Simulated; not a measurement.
Lattice vibrations of ZnPt at Γ at 6 GPa

These are results of DFT PBEsol, scalar-relativistic, plane waves, PAW, not measurements. Cutoff 420 eV, 14×14×12 k-points (Γ-centred), Fermi-Dirac smearing of 0.15 eV. No spin polarisation. Phonons by linear response, acoustic sum rule imposed.

The cell, relaxed at 6 GPa:
```
CELL_PARAMETERS angstrom
2.81050 0.00000 0.00000
0.00000 2.81050 0.00000
0.00000 0.00000 3.43854
ATOMIC_POSITIONS crystal
Zn 0.50000 0.50000 0.50000
Pt 0.00000 0.00000 0.00000
```

In a metal, frequencies and elastic constants depend on the k mesh and the smearing, soft modes and shear constants most. Spin–orbit coupling is left out, which can shift energies with elements as heavy as these. Other phases may be more stable at this pressure.

Optical modes at Γ; i marks an imaginary frequency:
| frequency (cm⁻¹) | degeneracy |
| --- | --- |
| 172 | 2 |
| 221 | 1 |

All 3 optical modes at Γ are real: no displacement of atoms at fixed cell lowers the energy to second order. Strains and modes at other wave vectors aren't tested by this run.

Cost: 1 run of about 1.2 core-minutes, on Arm Neoverse V2 (shared hosts).